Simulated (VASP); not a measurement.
# ZnSiP2 (I-42d) in VASP: settings compared

One crystal, ZnSiP2, is run at these levels: LDA, PBE; tasks: band structure.

Everything below comes from runs of VASP 6.6.1. Logs are shortened: lines on timing, memory, paths and dates and some standing lists are left out, and cuts for length are marked.

### Step 1. Starting point

It takes space group I-42d (No. 122, tetragonal). Conventional cell: a = 5.373 Å, b = 5.373 Å, c = 10.460 Å, α = 90.00°, β = 90.00°, γ = 90.00°. Zn (site symmetry -4) is surrounded by 4 P at 2.36 Å. P (site symmetry 2) has 2 Si at 2.25 Å and 2 Zn at 2.36 Å as nearest neighbours. Si (site symmetry -4) is surrounded by 4 P at 2.25 Å.

The cell is a database's computed one.

### Step 2. Band structure, LDA

POSCAR reads:

```
ZnSiP2
1.0
   -2.6867032364      2.6867032364      5.2300306318
    2.6867032364     -2.6867032364      5.2300306318
    2.6867032364      2.6867032364     -5.2300306318
Zn P Si
2 4 2
Direct
    0.7500000000      0.2500000000      0.5000000000
    0.0000000000      0.0000000000      0.0000000000
    0.1423012000      0.6250000000      0.0173012000
    0.6076988000      0.1250000000      0.9826988000
    0.8750000000      0.8576988000      0.4826988000
    0.3750000000      0.3923012000      0.5173012000
    0.2500000000      0.7500000000      0.5000000000
    0.5000000000      0.5000000000      0.0000000000
```

INCAR.step1 reads:

```
  ALGO = Normal
  EDIFF = 1E-7
  ENCUT = 520
  GGA = CA
  ISIF = 2
  ISMEAR = -1
  LASPH = T
  LCHARG = T
  LREAL = F
  LWAVE = F
  NELM = 100
  PREC = Accurate
  SIGMA = 0.05
```

KPOINTS.step1 reads:

```
k-points
0
Gamma
  5 5 5
```

INCAR.step2 reads:

```
  ALGO = Normal
  EDIFF = 1E-7
  ENCUT = 520
  GGA = CA
  ICHARG = 11
  ISIF = 2
  ISMEAR = 0
  LASPH = T
  LCHARG = F
  LREAL = F
  LWAVE = F
  NELM = 100
  PREC = Accurate
  SIGMA = 0.05
```

KPOINTS.step2 reads:

```
path GXYSGZS1NPY1Z,XP
20
line-mode
reciprocal
 0.0000000000  0.0000000000  0.0000000000  G
 0.0000000000  0.0000000000  0.5000000000  X

 0.0000000000  0.0000000000  0.5000000000  X
-0.1319474302  0.1319474302  0.5000000000  Y

-0.1319474302  0.1319474302  0.5000000000  Y
-0.3159737151  0.3159737151  0.3159737151  S

-0.3159737151  0.3159737151  0.3159737151  S
 0.0000000000  0.0000000000  0.0000000000  G

 0.0000000000  0.0000000000  0.0000000000  G
 0.5000000000  0.5000000000 -0.5000000000  Z

 0.5000000000  0.5000000000 -0.5000000000  Z
 0.3159737151  0.6840262849 -0.3159737151  S1

 0.3159737151  0.6840262849 -0.3159737151  S1
 0.0000000000  0.5000000000  0.0000000000  N

 0.0000000000  0.5000000000  0.0000000000  N
 0.2500000000  0.2500000000  0.2500000000  P

 0.2500000000  0.2500000000  0.2500000000  P
 0.5000000000  0.5000000000 -0.1319474302  Y1

 0.5000000000  0.5000000000 -0.1319474302  Y1
 0.5000000000  0.5000000000 -0.5000000000  Z

 0.0000000000  0.0000000000  0.5000000000  X
 0.2500000000  0.2500000000  0.2500000000  P
```

Potentials or basis: VASP PAW LDA potentials, release 64 (Zn, P, Si).

On the command line:

```
$ cat potpaw_LDA.64/Zn/POTCAR potpaw_LDA.64/P/POTCAR potpaw_LDA.64/Si/POTCAR > POTCAR
$ cp INCAR.step1 INCAR
$ cp KPOINTS.step1 KPOINTS
$ mpirun -np 1 vasp_std > vasp.out
$ cp INCAR.step2 INCAR
$ cp KPOINTS.step2 KPOINTS
$ mpirun -np 1 vasp_std > vasp.out
```

OUTCAR:

```text
EDIFF = 1E-7
   ENCUT = 520
   GGA = CA
   ICHARG = 11
   ISIF = 2
   ISMEAR = 0
   LASPH = T
   LREAL = F
   NELM = 100
   PREC = Accurate

 ion  position               nearest neighbor table
   1  0.750  0.250  0.500-   3 2.36   5 2.36   4 2.36   6 2.36
   2  0.000  0.000  0.000-   6 2.36   4 2.36   5 2.36   3 2.36
   3  0.142  0.625  0.017-   7 2.25   8 2.25   1 2.36   2 2.36
   4  0.608  0.125  0.983-   7 2.25   8 2.25   1 2.36   2 2.36
   5  0.875  0.858  0.483-   7 2.25   8 2.25   2 2.36   1 2.36
   6  0.375  0.392  0.517-   7 2.25   8 2.25   2 2.36   1 2.36
   7  0.250  0.750  0.500-   3 2.25   4 2.25   5 2.25   6 2.25
   8  0.500  0.500  0.000-   3 2.25   4 2.25   5 2.25   6 2.25

  LATTYP: Found a body centered tetragonal cell.
 ALAT       =     5.3734064728
 C/A-ratio  =     1.9466350287

  Lattice vectors:

 A1 = (  -2.6867032364,   2.6867032364,   5.2300306318)
 A2 = (   2.6867032364,  -2.6867032364,   5.2300306318)
 A3 = (   2.6867032364,   2.6867032364,  -5.2300306318)

Analysis of symmetry for initial positions (statically):
=====================================================================
 Subroutine PRICEL returns:
 Original cell was already a primitive cell.

 Routine SETGRP: Setting up the symmetry group for a
 body centered tetragonal supercell.

 Subroutine GETGRP returns: Found  8 space group operations
 (whereof  4 operations were pure point group operations)
 out of a pool of 16 trial point group operations.

The static configuration has the point symmetry S_4 .
 The point group associated with its full space group is D_2d.

Analysis of symmetry for dynamics (positions and initial velocities):
=====================================================================
 Subroutine PRICEL returns:
 Original cell was already a primitive cell.

 Routine SETGRP: Setting up the symmetry group for a
 body centered tetragonal supercell.

 Subroutine GETGRP returns: Found  8 space group operations
 (whereof  4 operations were pure point group operations)
 out of a pool of 16 trial point group operations.

The dynamic configuration has the point symmetry S_4 .
 The point group associated with its full space group is D_2d.

 Subroutine INISYM returns: Found  8 space group operations
 (whereof  4 operations are pure point group operations),
 and found     1 'primitive' translations

----------------------------------------------------------------------------------------

                                     Primitive cell

  volume of cell :     151.0093

  direct lattice vectors                    reciprocal lattice vectors
    -2.686703236  2.686703236  5.230030632     0.000000000  0.186101685  0.095601735
     2.686703236 -2.686703236  5.230030632     0.186101685  0.000000000  0.095601735
     2.686703236  2.686703236 -5.230030632     0.186101685  0.186101685  0.000000000

  length of vectors
     6.464516144  6.464516144  6.464516144     0.209221244  0.209221244  0.263187527

  position of ions in fractional coordinates (direct lattice)
     0.750000000  0.250000000  0.500000000
     0.000000000  0.000000000  0.000000000
     0.142301200  0.625000000  0.017301200
     0.607698800  0.125000000  0.982698800
     0.875000000  0.857698800  0.482698800
     0.375000000  0.392301200  0.517301200
     0.250000000  0.750000000  0.500000000
     0.500000000  0.500000000  0.000000000

  ion indices of the primitive-cell ions
   primitive index   ion index
                 1           1
                 2           2
                 3           3
                 4           4
                 5           5
                 6           6
                 7           7
                 8           8

----------------------------------------------------------------------------------------

 KPOINTS: path GXYSGZS1NPY1Z,XP

Interpolating k-points between supplied coordinates.

 Line segments in fractional coordinates (reciprocal lattice):
    0.000000  0.000000  0.000000  ...  0.000000  0.000000  0.500000
    0.000000  0.000000  0.500000  ... -0.131947  0.131947  0.500000
   -0.131947  0.131947  0.500000  ... -0.315974  0.315974  0.315974
   -0.315974  0.315974  0.315974  ...  0.000000  0.000000  0.000000
    0.000000  0.000000  0.000000  ...  0.500000  0.500000 -0.500000
    0.500000  0.500000 -0.500000  ...  0.315974  0.684026 -0.315974
    0.315974  0.684026 -0.315974  ...  0.000000  0.500000  0.000000
    0.000000  0.500000  0.000000  ...  0.250000  0.250000  0.250000
    0.250000  0.250000  0.250000  ...  0.500000  0.500000 -0.131947
    0.500000  0.500000 -0.131947  ...  0.500000  0.500000 -0.500000
    0.000000  0.000000  0.500000  ...  0.250000  0.250000  0.250000

 Generated    20 points on each line segment, for a total of    220 k-points:

 Following reciprocal coordinates:
            Coordinates               Weight
  0.000000  0.000000  0.000000      0.004545
  0.000000  0.000000  0.026316      0.004545
  0.000000  0.000000  0.052632      0.004545
  0.000000  0.000000  0.078947      0.004545
  0.000000  0.000000  0.105263      0.004545
  0.000000  0.000000  0.131579      0.004545
[... 16 lines left out ...]
 -0.013889  0.013889  0.500000      0.004545
 -0.020834  0.020834  0.500000      0.004545
 [... further k-points ...]
   k-points           NKPTS =    220   k-points in BZ     NKDIM =    220   number of bands    NBANDS=     31
   number of dos      NEDOS =    301   number of ions     NIONS =      8
   total plane-waves  NPLWV = 110592
   dimension x,y,z NGX =    48 NGY =   48 NGZ =   48
   dimension x,y,z NGXF=    96 NGYF=   96 NGZF=   96
   ions per type =               2   4   2
   NGX,Y,Z   is equivalent  to a cutoff of  12.34, 12.34, 12.34 a.u.
   NGXF,Y,Z  is equivalent  to a cutoff of  24.69, 24.69, 24.69 a.u.
 SYSTEM =  unknown system
   PREC   = accura    normal or accurate (medium, high low for compatibility)
   ISTART =      0    job   : 0-new  1-cont  2-samecut
   ICHARG =     11    charge: 1-file 2-atom 10-const
   ISPIN  =      1    spin polarized calculation?
   LNONCOLLINEAR =      F non collinear calculations
   LSORBIT =      F    spin-orbit coupling
   LASPH  =      T    aspherical Exc in radial PAW
   ENCUT  =  520.0 eV  38.22 Ry    6.18 a.u.  12.02 12.02 12.02*2*pi/ulx,y,z
   NELM   =    100;   NELMIN=  2; NELMDL=  0     # of ELM steps
   EDIFF  = 0.1E-06   stopping-criterion for ELM
   LREAL  =      F    real-space projection
   EDIFFG = 0.1E-05   stopping-criterion for IOM
   NSW    =      0    number of steps for IOM
   IBRION =     -1    ionic relax: 0-MD 1-quasi-New 2-CG
   NFREE  =      0    steps in history (QN), initial steepest desc. (CG)
   ISIF   =      2    stress and relaxation
   ISYM   =      2    0-nonsym 1-usesym 2-fastsym
   POTIM  = 0.5000    time-step for ionic-motion
   TEBEG  =    0.0;   TEEND  =   0.0 temperature during run
   PSTRESS=    0.0 pullay stress
   NELECT =      52.0000    total number of electrons
   NUPDOWN=      -1.0000    fix difference up-down
   EMIN   =  10.00;   EMAX   =-10.00  energy-range for DOS
   EFERMI =   0.00;   METHOD = LEGACY
   ISMEAR =     0;   SIGMA  =   0.05  broadening in eV -4-tet -1-fermi 0-gaus
   EFERMI_NEDOS =   21; number of points for ismear=-14 and -15
   IALGO  =     38    algorithm
   IMIX   =      4    mixing-type and parameters
     AMIX     =   0.40;   BMIX     =  1.00
     AMIX_MAG =   1.60;   BMIX_MAG =  1.00
  volume/ion in A,a.u.               =      18.88       127.38
  Fermi-wavevector in a.u.,A,eV,Ry     =   1.147470  2.168404 17.914625  1.316688
  Thomas-Fermi vector in A             =   2.284150
   LORBIT       =      0    0 simple, 1 ext, 2 COOP (PROOUT), +10 PAW based schemes
   GGA     = CA    functional components
   LHFCALC =     F    Hartree Fock is set to
   AEXX    =    0.0000 exact exchange contribution
   IVDW    =     0    specifies the selected vdW correction
   LEPSILON=     F    determine dielectric tensor
   LRPA    =     F    only Hartree local field effects (RPA)
 non-spin polarized calculation
 Gauss-broadening in eV      SIGMA  =   0.05
  energy-cutoff  :      520.00
  volume of cell :      151.01
 maximum number of plane-waves:      4097

 number of electron      52.0000018 magnetization

 Free energy of the ion-electron system (eV)
  ---------------------------------------------------
  ext. energy  EPLUGINS =         0.00000000
  ---------------------------------------------------
  free energy    TOTEN  =       -41.31913864 eV

  energy without entropy =      -41.31913864  energy(sigma->0) =      -41.31913864

 E-fermi :   4.7921     XC(G=0): -10.0789

 val. band max:        4.5359144933   @ k =   0.0000   0.0000   0.0000
 cond. band min:       5.7306303678   @ k =   0.0000   0.0000   0.0000
 fundamental gap:      1.1947158745
 Fermi energy:         4.7920954277

 k-point     1 :       0.0000    0.0000    0.0000
  band No.  band energies     occupation
      1      -8.5011      2.00000
      2      -5.5460      2.00000
      3      -5.5364      2.00000
      4      -5.5364      2.00000
      5      -4.0587      2.00000
      6      -2.4219      2.00000
[... 23 lines left out ...]
     30       7.7939      0.00000
     31       7.8112      0.00000

 k-point     2 :       0.0000    0.0000    0.0263
  band No.  band energies     occupation
      1      -8.4962      2.00000
      2      -5.5546      2.00000
      3      -5.5424      2.00000
      4      -5.5400      2.00000
      5      -4.0483      2.00000
      6      -2.4225      2.00000
[... 23 lines left out ...]
     30       7.7996      0.00000
     31       7.8041      0.00000

 k-point     3 :       0.0000    0.0000    0.0526
  band No.  band energies     occupation
      1      -8.4813      2.00000
      2      -5.5882      2.00000
      3      -5.5602      2.00000
      4      -5.5421      2.00000
      5      -4.0183      2.00000
      6      -2.4250      2.00000
[... 703 lines left out ...]
     30       7.6158      0.00000
     31       8.3761      0.00000

 k-point    24 :      -0.0208    0.0208    0.5000
  band No.  band energies     occupation
      1      -7.1063      2.00000
      2      -7.1063      2.00000
      3      -6.0384      2.00000
      4      -6.0384      2.00000
      5      -2.8185      2.00000
      6      -2.8185      2.00000
[... 23 lines left out ...]
     30       7.6297      0.00000
     31       8.3733      0.00000

 [... further k-points ...]

------------------------ aborting loop because EDIFF is reached ----------------------------------------

  FORCE on cell =-STRESS in cart. coord.  units (eV):
  Direction    XX          YY          ZZ          XY          YZ          ZX
  --------------------------------------------------------------------------------------
  -------------------------------------------------------------------------------------
  Total       -1.0297706     -1.0297706     -0.3083674      0.0000000      0.0000000      0.0000000
  in kB      -10.9256539    -10.9256539     -3.2717148      0.0000000      0.0000000      0.0000000
  external PRESSURE =      -8.3743409 kB  Pullay stress =       0.0000000 kB

 VOLUME and BASIS-vectors are now :
 -----------------------------------------------------------------------------
  energy-cutoff  :      520.00
  volume of cell :      151.01
      direct lattice vectors                 reciprocal lattice vectors
    -2.686703236  2.686703236  5.230030632     0.000000000  0.186101685  0.095601735
     2.686703236 -2.686703236  5.230030632     0.186101685  0.000000000  0.095601735
     2.686703236  2.686703236 -5.230030632     0.186101685  0.186101685  0.000000000

 POSITION                                       TOTAL-FORCE (eV/Angst)
 -----------------------------------------------------------------------------------
     -0.00000      2.68670      2.61502         0.000000     -0.000000      0.000000
      0.00000      0.00000      0.00000        -0.000000     -0.000000      0.000000
      1.34335     -1.25039      3.92252        -0.000000     -0.064799     -0.000000
      1.34335      3.93709     -1.30751         0.000000      0.064799     -0.000000
      1.25039      1.34335      6.53754         0.064799     -0.000000     -0.000000
      1.43632      1.34335      1.30751        -0.064799     -0.000000     -0.000000
      2.68670     -0.00000      2.61502         0.000000     -0.000000     -0.000000
      0.00000      0.00000      5.23003        -0.000000     -0.000000     -0.000000
 -----------------------------------------------------------------------------------
    total drift:                                0.000001      0.000001     -0.000001

  FREE ENERGIE OF THE ION-ELECTRON SYSTEM (eV)
  ---------------------------------------------------
  free  energy   TOTEN  =       -41.3191386382 eV

  energy  without entropy=      -41.3191386382  energy(sigma->0) =      -41.31913864
```

It took 12 min on 1 thread of Intel Xeon Platinum 8259CL at 2.50GHz (Skylake/Cascade Lake), shared host; peak memory 0.89 GiB.

What came out:

* Band gap on the k mesh: 1.19 eV, direct
* Band gap along the path: 1.19 eV, direct

Levels at the corners of the path, in eV from the valence-band top:
```
point  band 23  band 24  band 25  band 26  band 27  band 28  band 29  band 30
    Γ    -2.36    -0.13    -0.13     0.00     1.19     1.78     2.50     3.26
    X    -1.04    -1.04    -0.56    -0.56     1.89     1.89     3.07     3.07
    X    -1.04    -1.04    -0.56    -0.56     1.89     1.89     3.07     3.07
    Y    -1.15    -1.15    -0.92    -0.92     2.22     2.22     3.45     3.45
    Y    -1.15    -1.15    -0.92    -0.92     2.22     2.22     3.45     3.45
    S    -2.23    -2.05    -1.02    -0.59     1.56     2.79     2.87     3.08
    S    -2.23    -2.05    -1.02    -0.59     1.56     2.79     2.87     3.08
    Γ    -2.36    -0.13    -0.13     0.00     1.19     1.78     2.50     3.26
    Γ    -2.36    -0.13    -0.13     0.00     1.19     1.78     2.50     3.26
    Z    -1.90    -1.90    -1.13    -1.13     1.42     1.42     1.62     1.62
    Z    -1.90    -1.90    -1.13    -1.13     1.42     1.42     1.62     1.62
   S1    -2.23    -2.05    -1.02    -0.59     1.56     2.79     2.87     3.08
   S1    -2.23    -2.05    -1.02    -0.59     1.56     2.79     2.87     3.08
    N    -2.19    -1.78    -1.46    -0.80     2.69     2.81     2.92     4.12
    N    -2.19    -1.78    -1.46    -0.80     2.69     2.81     2.92     4.12
    P    -1.06    -1.06    -0.91    -0.91     2.63     2.63     2.87     2.87
    P    -1.06    -1.06    -0.91    -0.91     2.63     2.63     2.87     2.87
   Y1    -1.15    -1.15    -0.92    -0.92     2.22     2.22     3.45     3.45
   Y1    -1.15    -1.15    -0.92    -0.92     2.22     2.22     3.45     3.46
    Z    -1.90    -1.90    -1.13    -1.13     1.42     1.42     1.62     1.62
    X    -1.04    -1.04    -0.56    -0.56     1.89     1.89     3.07     3.07
    P    -1.06    -1.06    -0.91    -0.91     2.63     2.63     2.87     2.87
```

Caveat: the log is that of the step along the path at fixed density, whose energy, stress, charges and moments have no meaning. LDA gaps usually lie below the measured ones, often by a third to a half.

(Continued in part 2 of 2.)
